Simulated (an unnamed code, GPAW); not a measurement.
# Sc2Si2O7 with GLLB-SC from a Python script

These are simulated results from GPAW 26.7.0, not measurements. The cell began as a measured structure and was relaxed with r2SCAN in plane waves (unnamed code). All runs are without spin polarisation.

Space group C2/m (No. 12), monoclinic; conventional cell a = 6.514 Å, b = 8.499 Å, c = 4.688 Å, β = 102.8°, 11.50 Å³ an atom. Sc is surrounded by 6 O at 2.09–2.19 Å; Si is surrounded by 4 O at 1.61–1.63 Å; O is surrounded by 2 Si at 1.61 Å; O is surrounded by 1 Si at 1.63 Å and 2 Sc at 2.10 Å; O is surrounded by 1 Si at 1.63 Å and 2 Sc at 2.09–2.19 Å.

GLLB-SC is a model potential. Its fundamental gap is the Kohn-Sham gap plus a derivative discontinuity, which the script evaluates at the band edges among the listed k points. Its total energy isn't variational and serves nothing here.

Input script:

```python
import json
from ase import Atoms
from gpaw import GPAW, PW, FermiDirac

atoms = Atoms(['Sc', 'Sc', 'Si', 'Si', 'O', 'O', 'O', 'O', 'O', 'O', 'O'],
              cell=[[3.25688454, -4.24928842, 0.01092212], [3.25688454, 4.24928842, 0.01092212], [-1.05375463, 0.0, 4.56814449]],
              scaled_positions=[[0.690312785, 0.309687215, 0.5], [0.309687215, 0.690312785, 0.5], [0.223962243, 0.223962243, 0.908061646], [0.776037757, 0.776037757, 0.091938354], [0.0, 0.0, 0.0], [0.393878314, 0.393878314, 0.22050379], [0.606121686, 0.606121686, 0.77949621], [0.078415731, 0.393525755, 0.713209243], [0.606474245, 0.921584269, 0.286790757], [0.921584269, 0.606474245, 0.286790757], [0.393525755, 0.078415731, 0.713209243]],
              pbc=True)
calc = GPAW(mode=PW(400), xc='GLLBSC', kpts={'size': (4, 4, 4), 'gamma': True},
            occupations=FermiDirac(0.02), maxiter=100, legacy_gpaw=True, txt='gpaw.txt')
atoms.calc = calc
res = {'energy': atoms.get_potential_energy(force_consistent=True)}
res['electrons'] = calc.get_number_of_electrons()
res['k'] = calc.get_ibz_k_points().tolist()
res['levels'] = [calc.get_eigenvalues(kpt=i).tolist() for i in range(len(res['k']))]
points = [[0.0, 0.0, 0.0], [-0.5, 0.5, 0.0], [-0.5, 0.5, 0.5], [0.0, 0.0, 0.5], [-0.5, 0.0, 0.5], [-0.5, 0.0, 0.0]]
bands = calc.fixed_density(kpts=points, symmetry='off', nbands=round(res['electrons']) // 2 + 6, convergence={'bands': -2}, txt='bands.txt')
res['points'] = [bands.get_eigenvalues(kpt=i).tolist() for i in range(len(points))]
homo, lumo = bands.get_homo_lumo()
potential = calc.hamiltonian.xc.response.calculate_discontinuity_potential(homo, lumo)
res['discontinuity'] = bands.hamiltonian.xc.response.calculate_discontinuity(potential)
json.dump(res, open('results.json', 'w'))
print('free energy (eV):', round(res['energy'], 5))
```

Command: `python run.py`.

The log gpaw.txt, trimmed of paths, versions and times, then the last line on the terminal. An iter line gives the energy in eV and the logarithms of the changes of orbitals (plane waves alone) and density (c: converged):

```
___ ___ ___ _ _ _
 |   |   |_  | | | |

 | | | | | . | | | |

 |__ |  _|___|_____|  26.7.0
 |___|_|

Input parameters:
  kpts: {gamma: True,
         size: (4, 4, 4)}
  maxiter: 100
  mode: {ecut: 400.0,
         name: pw}
  occupations: {fixmagmom: False,
                name: fermi-dirac,
                width: 0.02}
  xc: GLLBSC

System changes: positions, numbers, cell, pbc, initial_charges, initial_magmoms

Initialize ...

species:
  Sc:
    name:    Scandium
    Z:       21.0
    valence: 11
    core:    10
    charge:  0.0  # [|e|]
    compensation charges:
      type: gauss
      rc: 0.39  # [Å]
      lmax: 2
    cutoffs:
      filter: 2.14  # [Å]
      core: 1.08  # [Å]
    projectors
    | kind |    occ | energy [eV] | rcut [Å] |

    |------|--------|-------------|----------|

    |   3s |  2.000 |     -54.858 |    1.228 |

    |   4s |  2.000 |      -4.255 |    1.228 |

    |   3p |  6.000 |     -33.283 |    1.281 |

    |   4p |  0.000 |      -1.404 |    1.281 |

    |   3d |  1.000 |      -2.628 |    1.196 |

    |    d |        |      24.584 |    1.196 |

    Using partial waves for Sc as LCAO basis

  Si:
    name:    Silicon
    Z:       14.0
    valence: 4
    core:    10
    charge:  0.0  # [|e|]
    compensation charges:
      type: gauss
      rc: 0.33  # [Å]
      lmax: 2
    cutoffs:
      filter: 1.86  # [Å]
      core: 2.06  # [Å]
    projectors
    | kind |    occ | energy [eV] | rcut [Å] |

    |------|--------|-------------|----------|

    |   3s |  2.000 |     -12.033 |    1.058 |

    |   3p |  2.000 |      -5.571 |    1.058 |

    |    s |        |      15.179 |    1.058 |

    |    p |        |      21.640 |    1.058 |

    |    d |        |       0.000 |    1.058 |

    Using partial waves for Si as LCAO basis

  O:
    name:    Oxygen
    Z:       8.0
    valence: 6
    core:    2
    charge:  0.0  # [|e|]
    compensation charges:
      type: gauss
      rc: 0.21  # [Å]
      lmax: 2
    cutoffs:
      filter: 1.17  # [Å]
      core: 0.83  # [Å]
    projectors
    | kind |    occ | energy [eV] | rcut [Å] |

    |------|--------|-------------|----------|

    |   2s |  2.000 |     -28.986 |    0.688 |

    |   2p |  4.000 |     -13.358 |    0.598 |

    |    s |        |      -1.774 |    0.688 |

    |    p |        |      13.853 |    0.598 |

    |    d |        |       0.000 |    0.619 |

    Using partial waves for O as LCAO basis

Reference energy: -71505.459162  # eV

Spin-paired calculation

Convergence criteria:
 Maximum [total energy] change in last 3 cyles: 0.0005 eV / valence electron
 Maximum integral of absolute [dens]ity change: 0.0001 electrons / valence electron
 Maximum integral of absolute [eigenst]ate change: 4e-08 eV^2 / valence electron
 Maximum number of scf [iter]ations: 100
 (Square brackets indicate name in SCF output, whereas a 'c' in
 the SCF output indicates the quantity has converged.)

Symmetries present (total): 4

  ( 1  0  0)  ( 0  1  0)  ( 0 -1  0)  (-1  0  0)
  ( 0  1  0)  ( 1  0  0)  (-1  0  0)  ( 0 -1  0)
  ( 0  0  1)  ( 0  0  1)  ( 0  0 -1)  ( 0  0 -1)

64 k-points: 4 x 4 x 4 Monkhorst-Pack grid + [1/8,1/8,1/8]
24 k-points in the irreducible part of the Brillouin zone
[... 4 lines left out ...]
   3:     0.25000000   -0.25000000    0.00000000          2/64
   4:     0.25000000   -0.25000000    0.25000000          4/64
   5:     0.25000000   -0.25000000    0.50000000          2/64
   6:     0.25000000    0.00000000   -0.25000000          4/64
   7:     0.25000000    0.00000000    0.00000000          4/64
   8:     0.25000000    0.00000000    0.25000000          4/64
   9:     0.25000000    0.00000000    0.50000000          4/64
          ...
  23:     0.50000000    0.50000000    0.50000000          1/64

Wave functions: Plane wave expansion
  Cutoff energy: 400.000 eV
  Number of coefficients (min, max): 2280, 2321
  Pulay-stress correction: 0.000000 eV/Ang^3 (de/decut=0.000000)
  Using FFTW library
  ScaLapack parameters: grid=1x1, blocksize=None
  Wavefunction extrapolation:
    Improved wavefunction reuse through dual PAW basis

Occupation numbers: Fermi-Dirac:
  width: 0.0200  # eV

Eigensolver
   Davidson(niter=2)

Densities:
  Coarse grid: 25*25*24 grid
  Fine grid: 50*50*48 grid
  Total Charge: 0.000000

Density mixing:
  Method: separate
  Backend: msr1
  Linear mixing parameter: 0.05
  old densities: 10
  Width of damping distribution: 1.1
  Damping of long wavelength oscillations: 20

Hamiltonian:
  XC and Coulomb potentials evaluated on a 50*50*48 grid
  Using the GLLBSC Exchange-Correlation functional
  External potential:
    NoExternalPotential

XC parameters: GLLBSC functional being used consists of
  -----------------------------------------------------------------------
  | Weight | Module     | Description                                   |

  -----------------------------------------------------------------------
  |  1.000 | SCREENING  | GGA_X_PBE_SOL with 2 nearest neighbor stencil |

  |  1.000 | RESPONSE   | eps=0.0500 eV                                 |

  |  1.000 | XC         | GGA_C_PBE_SOL with 2 nearest neighbor stencil |

  -----------------------------------------------------------------------

Total number of cores used: 1

Number of atoms: 11
Number of atomic orbitals: 62
Number of bands in calculation: 48
Number of valence electrons: 72
Bands to converge: occupied

... initialized

Initializing position-dependent things.

Density initialized from atomic densities
Creating initial wave functions:
  48 bands from LCAO basis set
Positions:
   0 Sc     2.730007   -1.617388    2.294994    ( 0.0000,  0.0000,  0.0000)
   1 Sc     2.730007    1.617388    2.294994    ( 0.0000,  0.0000,  0.0000)
   2 Si     0.501964   -0.000000    4.153049    ( 0.0000,  0.0000,  0.0000)
   3 Si     4.958050   -0.000000    0.436940    ( 0.0000,  0.0000,  0.0000)
   4 O      0.000000    0.000000    0.000000    ( 0.0000,  0.0000,  0.0000)
   5 O      2.333275    0.000000    1.015897    ( 0.0000,  0.0000,  0.0000)
   6 O      3.126739    0.000000    3.574092    ( 0.0000,  0.0000,  0.0000)
   7 O      0.785511    1.338993    3.263197    ( 0.0000,  0.0000,  0.0000)
   8 O      4.674503    1.338993    1.326791    ( 0.0000,  0.0000,  0.0000)
   9 O      4.674503   -1.338993    1.326791    ( 0.0000,  0.0000,  0.0000)
  10 O      0.785511   -1.338993    3.263197    ( 0.0000,  0.0000,  0.0000)

Unit cell:
           periodic     x           y           z      points  spacing
  1. axis:    yes    3.256885   -4.249288    0.010922    25     0.2035
  2. axis:    yes    3.256885    4.249288    0.010922    25     0.2035
  3. axis:    yes   -1.053755    0.000000    4.568144    24     0.1905

  Lengths:   5.353865   5.353865   4.688107
  Angles:   97.743950  97.743950 105.062672

Effective grid spacing dv^(1/3) = 0.2036

iter:   1  -108.785685
iter:   2  -104.910968   -0.57  -0.79
iter:   3   -78.173057   +0.55  -0.82
iter:   4   -79.881119   -0.46  -1.31
iter:   5   -83.410638   -0.82  -1.46
iter:   6   -78.908689   -0.84  -1.32
iter:   7   -78.382771   -1.27  -2.11
iter:   8   -78.674239   -2.04  -2.20
iter:   9   -78.750293   -2.68  -2.43
iter:  10   -78.933040   -2.66  -2.67
iter:  11   -78.882925   -3.53  -3.05
iter:  12   -78.847815   -3.94  -3.24
iter:  13   -78.851132c  -4.40  -3.94
iter:  14   -78.856256c  -4.90  -4.16c
iter:  15   -78.856161c  -5.41  -4.64c
iter:  16   -78.856509c  -5.81  -4.70c
iter:  17   -78.856277c  -6.14  -5.03c
iter:  18   -78.856817c  -6.47  -5.18c
iter:  19   -78.856540c  -6.85  -5.28c
iter:  20   -78.856453c  -7.28  -5.60c
iter:  21   -78.856520c  -7.69c -5.91c

Converged after 21 iterations.

Energy contributions relative to reference atoms: (reference = -71505.459162)

Kinetic:        +60.473000
Potential:      -42.647098
External:        +0.000000
XC:             -95.508506
Entropy (-ST):   -0.000000
Local:           -1.173916
SIC:             +0.000000
--------------------------
Free energy:    -78.856520
Extrapolated:   -78.856520

GLLBSC response reference energy: 1.10039 eV (from HOMO)

Showing only first 2 kpts
 Kpt  Band  Eigenvalues  Occupancy
  0    34      0.68309    2.00000
  0    35      1.10039    2.00000
  0    36      7.54570    0.00000
  0    37      7.95699    0.00000

  1    34      0.87487    2.00000
  1    35      1.03291    2.00000
  1    36      7.98572    0.00000
  1    37      8.06267    0.00000

Fermi level: 2.90533

Gap: 6.264 eV
Transition (v -> c):
  (s=0, k=0, n=35, [0.00, 0.00, 0.00]) -> (s=0, k=21, n=36, [0.50, 0.50, 0.00])
Direct/indirect transitions are different
Direct gap: 6.382 eV
Transition at: (s=0, k=21, n=35, [0.50, 0.50, 0.00])

free energy (eV): -78.85652
```

The gap in the log is over the mesh alone; results.json adds the listed points. GLLB-SC gives a gap of 7.91 eV (6.264 eV Kohn-Sham over the listed points plus 1.646 eV discontinuity). On the same cell, plane-wave PBE (unnamed code, 6×6×6 k points and the special points) gives a gap of 4.41 eV and r2SCAN a gap of 4.95 eV; on shared hosts these took about 29 and 67 core-seconds on the 11-atom cell. Semilocal gaps usually lie below measured ones.
